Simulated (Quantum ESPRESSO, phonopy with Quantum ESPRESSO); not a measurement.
# LiF (Fm-3m): phonons against volume

Wanted: mode Grüneisen parameters of LiF and a free-energy fit over volumes.

What experiment has found for this phase:
- volume expansion coefficient 99.6 1e-6/K and heat capacity C_P per formula unit 42 J/mol/K near room temperature (given in “High-Throughput Prediction of Finite-Temperature Properties using the Quasi-Harmonic Approximation”, 2016, arXiv:1603.06924)
- volume expansion coefficient 106.5 1e-6/K near room temperature (given in “Descriptors for thermal expansion in solids”, 2017, arXiv:1701.03966)

Main program and level: Quantum ESPRESSO 7.5; DFT PBE, scalar-relativistic, plane waves, GBRV ultrasoft pseudopotentials.

This is a report of a sequence of runs, with most program output left out.

### 1. The structure

It takes space group Fm-3m (No. 225, cubic). The conventional cell has a = 4.028 Å, b = 4.028 Å, c = 4.028 Å, α = 90.00°, β = 90.00°, γ = 90.00°. Nearest to Li lie 6 F at 2.01 Å. Nearest to F lie 6 Li at 2.01 Å. Farther neighbours and most contacts between anions are not listed.

### 2. Probe on a coarse mesh

A cheap single point shows whether the cell is a metal or an insulator and how far it is from rest; that sets the k-mesh and the occupations of what follows.

File probe.in:

```
&CONTROL
  calculation = 'scf'
  prefix      = 'x'
  outdir      = './tmp'
  pseudo_dir  = './pseudo'
  tprnfor     = .true.
  tstress     = .true.
  verbosity   = 'high'
/
&SYSTEM
  ibrav       = 0
  nat         = 2
  ntyp        = 2
  ecutwfc     = 45.0
  ecutrho     = 270.0
  occupations = 'smearing'
  smearing    = 'gaussian'
  degauss     = 0.01
/
&ELECTRONS
  conv_thr         = 1.0d-07
  mixing_beta      = 0.7
  electron_maxstep = 100
/
ATOMIC_SPECIES
 Li      6.9400  Li.upf
 F      18.9984  F.upf
CELL_PARAMETERS angstrom
     0.000000000    2.014000000    2.014000000
     2.014000000    0.000000000    2.014000000
     2.014000000    2.014000000    0.000000000
ATOMIC_POSITIONS crystal
 Li     0.000000000   0.000000000   0.000000000
 F      0.500000000   0.500000000   0.500000000
K_POINTS automatic
 8 8 8 0 0 0
```

On the command line:

```sh
OMP_NUM_THREADS=1 mpirun -n 4 pw.x -nk 4 -in probe.in > probe.out
```

Run time: 1.4 s. Hardware: 4 MPI ranks of Arm Neoverse V1, shared host.

This step gave:

```yaml
volume_per_atom: 8.169 Å³
pressure: 2.143 GPa
gap_on_the_k_mesh: 9.067 eV
```

The start is under 2.1 GPa at this level and looks like an insulator or semiconductor on this mesh.

### 3. Relaxation

Phonons are second derivatives about a minimum, so cell and atoms are relaxed first, inside the symmetry of the start.

File relax.in:

```
&CONTROL
  calculation   = 'vc-relax'
  prefix        = 'x'
  outdir        = './tmp'
  pseudo_dir    = './pseudo'
  tprnfor       = .true.
  tstress       = .true.
  forc_conv_thr = 2.0d-05
  etot_conv_thr = 1.0d-07
  nstep         = 40
/
&SYSTEM
  ibrav       = 0
  nat         = 2
  ntyp        = 2
  ecutwfc     = 45.0
  ecutrho     = 270.0
  occupations = 'fixed'
  nbnd        = 7
/
&ELECTRONS
  conv_thr         = 1.0d-11
  mixing_beta      = 0.7
  electron_maxstep = 100
/
&IONS
/
&CELL
  press_conv_thr = 0.1
/
ATOMIC_SPECIES
 Li      6.9400  Li.upf
 F      18.9984  F.upf
CELL_PARAMETERS angstrom
     0.000000000    2.014000000    2.014000000
     2.014000000    0.000000000    2.014000000
     2.014000000    2.014000000    0.000000000
ATOMIC_POSITIONS crystal
 Li     0.000000000   0.000000000   0.000000000
 F      0.500000000   0.500000000   0.500000000
K_POINTS automatic
 10 10 10 0 0 0
```

On the command line:

```sh
OMP_NUM_THREADS=1 mpirun -n 4 pw.x -nk 4 -in relax.in > relax.out
```

Run time: 6 s. Hardware: 4 MPI ranks; 24 s of CPU time.

Step by step:

```csv
step,energy less that of the first step (eV),largest force (eV/Å),volume (Å³)
1,0.0000,0.0000,16.34
2,-0.0017,0.0000,16.51
3,-0.0027,0.0000,16.69
4,-0.0028,0.0000,16.80
5,-0.0028,0.0000,16.80
6,-0.0029,0.0000,16.80
```

```csv
"conventional cell, symmetrised",before,after,change
a (Å),4.028,4.066,+0.9 %
b (Å),4.028,4.066,+0.9 %
c (Å),4.028,4.066,+0.9 %
volume (Å³/atom),8.17,8.40,+2.8 %
```

Final coordinates:

```
CELL_PARAMETERS angstrom
0.00000 2.03278 2.03278
2.03278 0.00000 2.03278
2.03278 2.03278 0.00000
ATOMIC_POSITIONS crystal
Li 0.00000 0.00000 0.00000
F 0.50000 0.50000 0.50000
```

Numbers from this step:

```yaml
volume_per_atom: 8.400 Å³
pressure: 0.016 GPa
gap_on_the_k_mesh: 8.824 eV
```

After the last step pw.x solved the final cell once more on a basis chosen for it, which moves the energy without moving the atoms.

### 4. Ground state at this cell

A tight ground state at this cell gives the energy of this member; its pressure is the stress at this cutoff, which can carry an offset from the finite basis.

File scf.in:

```
&CONTROL
  calculation = 'scf'
  prefix      = 'x'
  outdir      = './tmp'
  pseudo_dir  = './pseudo'
  tprnfor     = .true.
  tstress     = .true.
/
&SYSTEM
  ibrav       = 0
  nat         = 2
  ntyp        = 2
  ecutwfc     = 45.0
  ecutrho     = 270.0
  occupations = 'fixed'
  nbnd        = 7
/
&ELECTRONS
  conv_thr         = 1.0d-12
  mixing_beta      = 0.7
  electron_maxstep = 100
/
ATOMIC_SPECIES
 Li      6.9400  Li.upf
 F      18.9984  F.upf
CELL_PARAMETERS angstrom
     0.000000000    2.032780979    2.032780979
     2.032780979    0.000000000    2.032780979
     2.032780979    2.032780979    0.000000000
ATOMIC_POSITIONS crystal
 Li     0.000000000   0.000000000   0.000000000
 F      0.500000000   0.500000000   0.500000000
K_POINTS automatic
 12 12 12 0 0 0
```

On the command line:

```sh
OMP_NUM_THREADS=1 mpirun -n 4 pw.x -nk 4 -in scf.in > scf.out
```

The job ended after 2.6 s (4 MPI ranks; 10 s of CPU time).

On a basis chosen for the relaxed cell the pressure is 0.016 GPa, small enough for phonons.

### 5. Zone-centre response

In a polar crystal the Born charges and ε∞ give the long-range dipole term that a finite supercell misses. They are those of this k-mesh and were not tested on a denser one; where the gap is small they converge slowly, and the LO modes with them.

File ph.in:

```
phonons
&INPUTPH
  prefix = 'x'
  outdir = './tmp'
  fildyn = 'x.dyn'
  tr2_ph = 1.0d-18
  epsil  = .true.
/
0.000000000 0.000000000 0.000000000
```

scf.in is that of step 4.

On the command line:

```sh
OMP_NUM_THREADS=1 mpirun -n 4 ph.x -nk 4 -in ph.in > ph.out
```

Run time: 26 s. Hardware: 4 MPI ranks.

Numbers from this step:

- Γ frequencies: 17.91, 17.91, 17.91, 270.3, 270.3, 270.3 cm⁻¹ (negative: imaginary)
- Γ symmetry: T_1u G_15 G_4- I, T_1u G_15 G_4- I, T_1u G_15 G_4- I, T_1u G_15 G_4- I, T_1u G_15 G_4- I, T_1u G_15 G_4- I

ε∞:

```
2.04 0.00 0.00
0.00 2.04 0.00
0.00 0.00 2.04
```

Born charge (rows field, columns displacement), before the sum rule (e), principal values of the symmetric part by kind of site:

| atom | atoms with these values | low | middle | high | mean |
| --- | --- | --- | --- | --- | --- |
| Li1 | 1 | 1.05 | 1.05 | 1.05 | 1.05 |
| F2 | 1 | -1.05 | -1.05 | -1.05 | -1.05 |

In full for Li1:

```
1.05 0.00 0.00
0.00 1.05 0.00
0.00 0.00 1.05
```

The Born charges sum to zero within 0.0034 e; the rest is removed before use. Acoustic frequencies in this log differ from zero by the error of the sum rule, which ph.x does not impose.

### 6. Forces on a displaced cell

One atom (for the harmonic constants) or a pair of atoms (for the cubic ones) is moved by a few hundredths of an ångström; the forces on all atoms give a column of force constants. The threshold is tight because the forces are small.

System of this step: LiF. The cell holds 54 atoms: 27 Li and 27 F. Its edges and angles: a = 8.624 Å, b = 8.624 Å, c = 8.624 Å, α = 60.0°, β = 60.0°, γ = 60.0°. It derives from LiF, repeated 3×3×3.

File disp-00002.in:

```
&CONTROL
  calculation = 'scf'
  prefix      = 'x'
  outdir      = './tmp'
  pseudo_dir  = './pseudo'
  tprnfor     = .true.
  disk_io     = 'none'
/
&SYSTEM
  ibrav       = 0
  nat         = 54
  ntyp        = 2
  ecutwfc     = 45.0
  ecutrho     = 270.0
  occupations = 'fixed'
  nbnd        = 137
/
&ELECTRONS
  conv_thr         = 1.0d-11
  mixing_beta      = 0.7
  electron_maxstep = 100
/
ATOMIC_SPECIES
 Li      6.9400  Li.upf
 F      18.9984  F.upf
CELL_PARAMETERS angstrom
     0.000000000    6.098342937    6.098342937
     6.098342937    0.000000000    6.098342937
     6.098342937    6.098342937    0.000000000
ATOMIC_POSITIONS crystal
 Li     0.000000000   0.000000000   0.000000000
 Li     0.333333333   0.000000000   0.000000000
 Li     0.666666667   0.000000000   0.000000000
 Li     0.000000000   0.333333333   0.000000000
 Li     0.333333333   0.333333333   0.000000000
 Li     0.666666667   0.333333333   0.000000000
 Li     0.000000000   0.666666667   0.000000000
 Li     0.333333333   0.666666667   0.000000000
[... 42 atom lines left out ...]
 F      0.833333333   0.500000000   0.833333333
 F      0.166666667   0.833333333   0.833333333
 F      0.500000000   0.833333333   0.833333333
 F      0.833333333   0.833333333   0.833333333
K_POINTS automatic
 3 3 3 0 0 0
```

On the command line:

```sh
OMP_NUM_THREADS=1 mpirun -n 2 pw.x -nk 2 -in disp-00002.in > disp-00002.out
```

It took 12 min on 2 MPI ranks.

This step gave:

```yaml
gap_on_the_k_mesh: 8.823 eV
```

Force (size) by element, in eV/Å:

```csv
element,atoms,mean,spread (r.m.s.),least,largest
Li,27,0.005,0.003,0.001,0.012
F,27,0.010,0.019,0.000,0.101
```

The atoms with the largest values:

```csv
atom,"x, y, z (Å)",force (eV/Å)
F28,"2.03, 2.05, 2.05","0.000, -0.072, -0.072"
F29,"2.03, 4.07, 4.07","0.000, 0.017, 0.017"
F30,"2.03, 6.10, 6.10","0.000, 0.016, 0.016"
F31,"4.07, 2.03, 4.07","0.010, -0.003, 0.007"
F37,"4.07, 4.07, 2.03","0.010, 0.007, -0.003"
F47,"6.10, 8.13, 4.07","-0.010, -0.003, 0.007"
F35,"6.10, 4.07, 8.13","-0.010, 0.007, -0.003"
F34,"6.10, 2.03, 6.10","0.010, -0.003, 0.007"
```

At this level the gap is 8.82 eV on the k-mesh of the self-consistent run, which can miss the band edges.

### 7. Forces on a displaced cell

disp-00001.in, as its differences from disp-00002.in of step 6:

```diff
@@ -30,3 +30,3 @@
 ATOMIC_POSITIONS crystal
- Li     0.000000000   0.000000000   0.000000000
+ Li     0.002319013   0.000000000   0.000000000
  Li     0.333333333   0.000000000   0.000000000
@@ -57,3 +57,3 @@
  Li     0.666666667   0.666666667   0.666666667
- F      0.168985680   0.166666667   0.166666667
+ F      0.166666667   0.166666667   0.166666667
  F      0.500000000   0.166666667   0.166666667
```

On the command line:

```sh
OMP_NUM_THREADS=1 mpirun -n 2 pw.x -nk 2 -in disp-00001.in > disp-00001.out
```

Wall time 12 min (2 MPI ranks).

### 8. Phonons, V/V0 1

This step: DFT PBE, scalar-relativistic, plane waves, GBRV ultrasoft pseudopotentials (phonopy with Quantum ESPRESSO 4.10.0 / 7.5).

Wall time 12 min (4 threads).

This step gave:

```
point group                              : m-3m
highest frequency                        : 620 cm⁻¹
Debye temperature from the second moment : 606 K
lowest frequency on the path             : 0 cm⁻¹
zero-point energy                        : 0.1142 eV/cell
Γ frequencies                            : 0, 0, 0, 270.0, 270.0, 270.0 cm⁻¹ (negative: imaginary)
```

Phonopy, LO-TO term from ph.x's tensors. The phonon branches at the labelled points (cm⁻¹):

| point | branch 1 | branch 2 | branch 3 | branch 4 | branch 5 | branch 6 |
| --- | --- | --- | --- | --- | --- | --- |
| Γ | 0 | 0 | 0 | 270 | 270 | 620 |
| halfway | 171 | 171 | 240 | 297 | 297 | 546 |
| X | 246 | 246 | 298 | 298 | 328 | 434 |
| halfway | 242 | 264 | 297 | 324 | 326 | 427 |
| U | 232 | 291 | 296 | 313 | 392 | 405 |
| jump to K | 232 | 291 | 296 | 313 | 392 | 405 |
| halfway | 146 | 199 | 252 | 266 | 316 | 573 |
| Γ | 0 | 0 | 0 | 270 | 270 | 620 |
| halfway | 129 | 129 | 249 | 267 | 267 | 605 |
| L | 196 | 196 | 269 | 269 | 374 | 580 |
| halfway | 216 | 256 | 285 | 309 | 363 | 501 |
| W | 256 | 299 | 299 | 346 | 375 | 375 |
| halfway | 251 | 267 | 321 | 322 | 323 | 419 |
| X | 246 | 246 | 298 | 298 | 328 | 434 |

Harmonic. Thermo, by row:

```csv
T (K),F_vib (meV/atom),S (J/mol-atom/K),C_V (J/mol-atom/K)
0,57.1,0,0
50,57.06,0.364,1.245
100,56.3,2.997,7.489
150,53.69,7.185,13.19
200,48.83,11.53,16.87
250,41.8,15.56,19.18
300,32.78,19.2,20.66
350,21.97,22.46,21.66
400,9.55,25.4,22.36
450,-4.31,28.06,22.86
500,-19.49,30.49,23.23
550,-35.88,32.72,23.51
600,-53.37,34.78,23.73
650,-71.9,36.68,23.9
700,-91.37,38.46,24.04
750,-111.7,40.12,24.15
800,-132.9,41.68,24.25
850,-154.9,43.16,24.32
900,-177.7,44.55,24.39
950,-201.1,45.87,24.44
1000,-225.2,47.12,24.49
```

The modes has structure finer than the step of the table below, so its rows give means over 20 cm⁻¹, whole bins alone (the curve runs from -10 to 648 cm⁻¹). Peaks (cm⁻¹: height): F 221.8: 0.0192, 312.8: 0.0208, 362.5: 0.00823; Li 296.3: 0.0310, 569.4: 0.00532.

Phonopy on the run's constants, 21x21x21 mesh, Gaussian sigma 4.7 cm⁻¹. The modes by wavenumber; means over each step; values in 1/cm⁻¹/cell:

```
wavenumber (cm⁻¹)        F       Li
                0   1.2e-5   4.2e-6
               20   6.4e-5   2.2e-5
               40   2.3e-4   8.1e-5
               60   5.1e-4   1.8e-4
               80   1.0e-3   3.4e-4
              100  0.00159   5.1e-4
              120  0.00240   7.0e-4
              140  0.00346   9.0e-4
              160  0.00536  0.00114
              180  0.00877  0.00128
              200   0.0161  0.00124
              220   0.0185   1.0e-3
              240   0.0182  0.00123
              260   0.0141   0.0126
              280   0.0137   0.0255
              300   0.0134   0.0277
              320   0.0143   0.0142
              340  0.00412  0.00678
              360  0.00668  0.00719
              380  0.00137  0.00323
              400   1.6e-4  0.00154
              420   4.7e-4  0.00336
              440   5.7e-4  0.00406
              460   4.4e-4  0.00392
              480   4.2e-4  0.00417
              500   4.4e-4  0.00426
              520   5.0e-4  0.00448
              540   5.7e-4  0.00482
              560   6.7e-4  0.00511
              580   7.9e-4  0.00473
              600   7.5e-4  0.00287
              620   2.4e-4   7.5e-4
```

No LO-TO term. The modes at Γ (shares of kinetic energy by element, %):

```
mode  frequency (cm⁻¹)  symmetry  Li %  F %
   1               0.0       T1u    27   73
   2               0.0       T1u    27   73
   3               0.0       T1u    27   73
   4             270.0       T1u    73   27
   5             270.0       T1u    73   27
   6             270.0       T1u    73   27
```

Displacements in mode 5 (270.0 cm⁻¹), the largest set to 1:
```
Li1  0.00  0.17  1.00
F2   0.00 -0.06 -0.37
```

No mode is imaginary beyond numerical noise along the path.

The time given is that of the 2 pw.x runs on displaced cells behind this step.

The supercell is 7.0 Å across at its narrowest and was not tested against a larger one: only its own wavevectors are exact, and acoustic branches between them, with the entropy at low temperature, can be off.

### 9. Ground state at this cell, V/V0 1.015

This step: DFT PBE, scalar-relativistic, plane waves, GBRV ultrasoft pseudopotentials (Quantum ESPRESSO 7.5).

System of this step: LiF. The structure is cubic, space group Fm-3m (No. 225). The conventional cell has a = 4.086 Å, b = 4.086 Å, c = 4.086 Å, α = 90.00°, β = 90.00°, γ = 90.00°. Nearest to Li lie 6 F at 2.04 Å. Nearest to F lie 6 Li at 2.04 Å. Farther neighbours and most contacts between anions are not listed.

scf.in: that of step 5 with these lines changed.

```diff
@@ -26,5 +26,5 @@
 CELL_PARAMETERS angstrom
-     0.000000000    2.032780979    2.032780979
-     2.032780979    0.000000000    2.032780979
-     2.032780979    2.032780979    0.000000000
+     0.000000000    2.042894484    2.042894484
+     2.042894484    0.000000000    2.042894484
+     2.042894484    2.042894484    0.000000000
 ATOMIC_POSITIONS crystal
```

On the command line:

```sh
OMP_NUM_THREADS=1 mpirun -n 4 pw.x -nk 4 -in scf.in > scf.out
```

Wall time 2.6 s (4 MPI ranks); 10 s of CPU time.

At this level the gap is 8.70 eV on the k-mesh of the self-consistent run, which can miss the band edges.

### 10. Zone-centre response

ph.in is that of step 5.

scf.in is that of step 9.

On the command line:

```sh
OMP_NUM_THREADS=1 mpirun -n 4 ph.x -nk 4 -in ph.in > ph.out
```

It took 26 s on 4 MPI ranks; 1.7 min of CPU time.

The Born charges sum to zero within 0.0033 e; the rest is removed before use. Acoustic frequencies in this log differ from zero by the error of the sum rule, which ph.x does not impose.

### 11. Forces on a displaced cell

System of this step: LiF. The cell holds 54 atoms: 27 Li and 27 F. Its edges and angles: a = 8.667 Å, b = 8.667 Å, c = 8.667 Å, α = 60.0°, β = 60.0°, γ = 60.0°. It derives from LiF, repeated 3×3×3.

disp-00001.in: that of step 7 with these lines changed.

```diff
@@ -26,7 +26,7 @@
 CELL_PARAMETERS angstrom
-     0.000000000    6.098342937    6.098342937
-     6.098342937    0.000000000    6.098342937
-     6.098342937    6.098342937    0.000000000
+     0.000000000    6.128683451    6.128683451
+     6.128683451    0.000000000    6.128683451
+     6.128683451    6.128683451    0.000000000
 ATOMIC_POSITIONS crystal
- Li     0.002319013   0.000000000   0.000000000
+ Li     0.002307532   0.000000000   0.000000000
  Li     0.333333333   0.000000000   0.000000000
```

On the command line:

```sh
OMP_NUM_THREADS=1 mpirun -n 2 pw.x -nk 2 -in disp-00001.in > disp-00001.out
```

It took 13 min on 2 MPI ranks.

### 12. Phonons, V/V0 1.015

This step: DFT PBE, scalar-relativistic, plane waves, GBRV ultrasoft pseudopotentials (phonopy with Quantum ESPRESSO 4.10.0 / 7.5).

Elapsed: 13 min, on 4 threads.

Phonopy, LO-TO term from ph.x's tensors. The phonon branches at the labelled points (cm⁻¹):

```csv
point,branch 1,branch 2,branch 3,branch 4,branch 5,branch 6
Γ,0,0,0,257,257,612
halfway,169,169,231,285,285,540
X,242,242,287,287,315,430
halfway,238,258,286,312,316,422
U,226,281,289,302,385,400
jump to K,226,281,289,302,385,400
halfway,140,196,242,261,304,566
Γ,0,0,0,257,257,612
halfway,126,126,245,256,256,598
L,190,190,259,259,368,572
halfway,210,248,276,298,359,494
W,250,289,289,338,370,370
halfway,246,261,308,313,313,415
X,242,242,287,287,315,430
```

No mode is imaginary beyond numerical noise along the path. The highest zone-centre mode (no LO–TO term) moved by -4.7 % for a volume change of +1.5 %.

The time given is that of the 2 pw.x runs on displaced cells behind this step.

### 13. Self-consistent run, V/V0 0.985

This step: DFT PBE, scalar-relativistic, plane waves, GBRV ultrasoft pseudopotentials (Quantum ESPRESSO 7.5).

System of this step: LiF. It takes space group Fm-3m (No. 225, cubic). The conventional cell has a = 4.045 Å, b = 4.045 Å, c = 4.045 Å, α = 90.00°, β = 90.00°, γ = 90.00°. Nearest to Li lie 6 F at 2.02 Å. F has 6 Li at 2.02 Å nearest. Farther neighbours and most contacts between anions are not listed.

scf.in: that of step 10 with these lines changed.

```diff
@@ -26,5 +26,5 @@
 CELL_PARAMETERS angstrom
-     0.000000000    2.042894484    2.042894484
-     2.042894484    0.000000000    2.042894484
-     2.042894484    2.042894484    0.000000000
+     0.000000000    2.022565827    2.022565827
+     2.022565827    0.000000000    2.022565827
+     2.022565827    2.022565827    0.000000000
 ATOMIC_POSITIONS crystal
```

On the command line:

```sh
OMP_NUM_THREADS=1 mpirun -n 4 pw.x -nk 4 -in scf.in > scf.out
```

The job ended after 2.5 s (4 MPI ranks).

The run ends at a pressure of 1.07 GPa.

### 14. Born charges and dielectric tensor

ph.in is that of step 10.

scf.in is that of step 13.

On the command line:

```sh
OMP_NUM_THREADS=1 mpirun -n 4 ph.x -nk 4 -in ph.in > ph.out
```

Run time: 26 s. Hardware: 4 MPI ranks; 1.7 min of CPU time.

ε∞:

```
2.05 0.00 0.00
0.00 2.05 0.00
0.00 0.00 2.05
```

The Born charges sum to zero within 0.0034 e; the rest is removed before use. Acoustic frequencies in this log differ from zero by the error of the sum rule, which ph.x does not impose.

### 15. A displaced supercell

System of this step: LiF. The cell holds 54 atoms: 27 Li and 27 F. Cell: a = 8.581 Å, b = 8.581 Å, c = 8.581 Å, α = 60.0°, β = 60.0°, γ = 60.0°. It derives from LiF, repeated 3×3×3.

disp-00001.in: that of step 11 with these lines changed.

```diff
@@ -26,7 +26,7 @@
 CELL_PARAMETERS angstrom
-     0.000000000    6.128683451    6.128683451
-     6.128683451    0.000000000    6.128683451
-     6.128683451    6.128683451    0.000000000
+     0.000000000    6.067697480    6.067697480
+     6.067697480    0.000000000    6.067697480
+     6.067697480    6.067697480    0.000000000
 ATOMIC_POSITIONS crystal
- Li     0.002307532   0.000000000   0.000000000
+ Li     0.002330725   0.000000000   0.000000000
  Li     0.333333333   0.000000000   0.000000000
```

On the command line:

```sh
OMP_NUM_THREADS=1 mpirun -n 2 pw.x -nk 2 -in disp-00001.in > disp-00001.out
```

The job ended after 11 min (2 MPI ranks).

[end of part 1 of 2]

[Logs are printed without paths, hosts, clocks, repeated set-up lines and the standing remarks that a program may print on its own settings, such as how far it seeks lower states.]

[Hosts, paths, dates, database ids (printed as entryN), source tags and the programs' standing remarks are cut or masked in the printed files.]

[A step with changed settings may run another functional than the one named; its input shows which.]

[Of the runs on displaced cells, only some may be shown.]
